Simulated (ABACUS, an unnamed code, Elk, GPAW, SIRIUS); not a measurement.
**Equation of state of BP under PBE**

The structure is cubic, space group F-43m (No. 216). The conventional cell has a = 4.538 Å, b = 4.538 Å, c = 4.538 Å, α = 90.00°, β = 90.00°, γ = 90.00°. P (site symmetry -43m) has 4 B at 1.97 Å as nearest neighbours. B (site symmetry -43m) is surrounded by 4 P at 1.97 Å.

The cell was scaled at fixed shape and fractions and run with SIRIUS, all-electron FP-LAPW, apw+lo standard; PBE, k mesh 10 × 10 × 10 on the cell of 2 atoms, fermi-dirac occupations of 0.05 eV, no spin polarisation, no spin-orbit coupling. Energies are those that the program minimises, any entropy of the smearing included.

```csv
V (Å³/atom),energy over the lowest row (meV/atom)
10.9807,28.86
11.2144,?
11.4480,4.11
11.6816,0.00
11.9153,0.79
12.1489,5.87
12.3825,15.02
```

Q: Fit the third-order Birch-Murnaghan form, give V0, B0 and B′, and predict the energy left open.

A: With y = (V0/V)^(2/3), E = E0 + (9 V0 B0/16) [(y - 1)³ B′ + (y - 1)² (6 - 4y)]. Least squares through the rows shown give V0 = 11.7600 Å³/atom, E0 = -0.25 meV, B0 = 161.5 GPa (1 eV/Å³ = 160.218 GPa) and B′ = 3.90, with a largest miss of 0.03 meV. At V = 11.2144 the form with these constants gives 13.54 meV; the run gave 13.54 meV an atom. Other set-ups at this level, from all their volumes (Å³/atom, GPa): ABACUS, PseudoDojo NC SR 0.4.1 PBE standard, plane waves: V0 11.754, B0 161.2; the unnamed code, unnamed-code PAW (earlier soft set): V0 11.761, B0 161.9; Elk, all-electron APW+lo, large basis: V0 11.763, B0 162; GPAW, PAW data sets generated for this functional: V0 11.790, B0 162.1. Measured volume: 11.7 Å³/atom at 299.8 K (arxiv:1906.04101), so the fit lies +0.5 % from it. Measured modulus: 174 GPa at 300 K (arxiv:1901.06272), so the fit lies -7.2 % from it. The runs are for a static lattice.

The energy curve describes a stiff, only slightly anharmonic solid, with compression costing more than an equal expansion. The stiffness comes from the strong, directional sp³ bonds between boron and phosphorus, which are close in electronegativity, and from boron's compact 2p shell, which has no p core beneath it and allows short bonds with good overlap.

The set-ups agree with one another far better than with the measured modulus, so the shortfall probably belongs mainly to the functional and not to the basis or the treatment of the core. PBE commonly makes such bonds slightly too long and too soft. The excess volume alone doesn't account for the low modulus, however: with B′ = 3.90, compressing the cell to the measured volume would recover only a minor part of the difference. Nor would lattice vibrations close the gap, as zero-point motion and heating normally expand and soften such a crystal. Uncertainty in the measured modulus may also contribute. The curve tests uniform compression only, and leaves shear stiffness and hardness undetermined.

Wall time of the runs with 2 atoms in the input: PBE equation of state in the unnamed code, 6.4 s on one thread. The hosts were shared, and the unnamed code was a development build.
